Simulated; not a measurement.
CrAgS2:

```xyz
4
Lattice="1.7487 1.0096 6.8270 -1.7487 1.0096 6.8270 0.0000 -2.0192 6.8270" Properties=species:S:1:pos:R:3 pbc="T T T"
Ag    0.0000    0.0000   17.2860
Cr    0.0000    0.0000    0.0000
S     0.0000    0.0000    5.4459
S     0.0000    0.0000   14.9245
```

```yaml
Program: an electronic-structure code
Task: relaxation of cell and atoms
Functional: PBEsol
Dispersion: D3(BJ)
Potentials_or_basis: built-in PAW
Cutoff: "420 eV (not typed: the program's choice for these potentials)"
k_mesh: 9 × 9 × 9
Occupations: fermi-dirac, width 0.05 eV
Spin: collinear spin, ferromagnetic start
Starting_moments: "[0.0, 3.0, 0.0, 0.0] μB"
```

At the start: volume 18.08 Å³/atom.

Problem. How do energy, volume and symmetry change on relaxing?

Solution. It ends after 5 steps and the volume is 16.83 Å³/atom (-6.9 %); space group R3m (No. 160, to 0.05 Å); moment 3.00 μB per cell.

The path:
```csv
step,energy change (eV),largest force (eV/Å),volume (Å³)
1,0.0000,0.5753,72.32
2,-0.1256,0.2211,67.74
3,-0.1288,0.0307,67.36
4,-0.1290,0.0046,67.33
5,-0.1280,0.0045,67.33
```

Final structure:
```
CELL_PARAMETERS angstrom
1.71133 0.98804 6.63638
-1.71133 0.98804 6.63638
0.00000 -1.97607 6.63638
ATOMIC_POSITIONS crystal
Ag 0.84623 0.84623 0.84623
Cr 0.99907 0.99907 0.99907
S 0.26548 0.26548 0.26548
S 0.72781 0.72781 0.72781
```

Caveat: the plane-wave basis is chosen anew once the cell has moved, so the energies of steps on either side of that aren't comparable; a cell with one magnetic atom can't hold antiferromagnetic order, which such compounds often take; the PAW data sets come from PBE, with cores solved anew for the run's functional, which leaves a small shift of forces and pressure.

Cost: the PBEsol+D3(BJ) cell relaxation behind this (4 atoms in its input) needed 48 s on 2 threads of Intel Xeon 6975P-C (Granite Rapids), with a peak memory of 0.69 GiB. Launch command: `dft run input.yaml --threads 2 --pin off --max-ram 5632MiB --backend cpu --events-out ev --progress --plain --runs-dir out`. The host was shared, so the time is rough. The program was a development build.
